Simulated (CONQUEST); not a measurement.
TePb:

```
CELL_PARAMETERS angstrom
4.56932 0.00000 0.00000
0.00000 4.56932 0.00000
0.00000 0.00000 6.46200
ATOMIC_POSITIONS crystal
Pb 0.00000 0.00000 0.00000
Pb 0.50000 0.50000 0.50000
Te 0.00000 0.00000 0.50000
Te 0.50000 0.50000 0.00000
```

- Program: CONQUEST 1.3
- Task: single point
- Functional: PBE
- Potentials or basis: PseudoDojo NC PBE, DZP, grid cutoff 120 Ha
- k mesh: 6 × 6 × 4
- Occupations: fermi-dirac, width 0.05 eV
- Spin: no spin polarisation

On this cell: pressure 2.4 GPa; largest force zero by symmetry; band gap on the k mesh 0.81 eV.

The same run follows on a disturbed copy (atoms moved at random, drawn with an rms of 0.05 Å):

```
Pb Te
1.0
     4.56932    0.00000    0.00000
     0.00000    4.56932    0.00000
     0.00000    0.00000    6.46200
Pb Te
2 2
Direct
  0.49534 0.49206 0.50003
  0.99535 0.99206 0.00003
  0.49771 0.49911 0.00722
  0.99771 0.99911 0.50722
```

**Question.** What does the disturbed cell give?

**Answer.** The energy moves by +0.8 meV/atom; pressure 2.5 GPa; largest force 0.052 eV/Å; band gap on the k mesh 0.81 eV.

Forces in eV/Å, atoms in the order of the input:
```
Pb   0.007  0.026  0.039
Pb   0.007  0.026  0.039
Te  -0.010 -0.026 -0.044
Te  -0.010 -0.026 -0.044
```

Caveats: the box holds several primitive cells, so bands are folded and the points are those of the box's own zone; spin-orbit coupling is left out, which as a rule narrows the gap of such compounds by several tenths of an eV; the basis of atomic orbitals isn't converged, which shifts pressures, moduli and gaps; the run breaks the cell's symmetry a little (some runs).

A k mesh can miss the band edges.

Timing: of two timed runs behind this (PBE single point), the shorter needed 30 s of wall time and the longer 31 s, on one thread of AMD EPYC 9B45 (Zen 5). Launch command: `Conquest`. The hosts were shared with other jobs, which can slow a run.
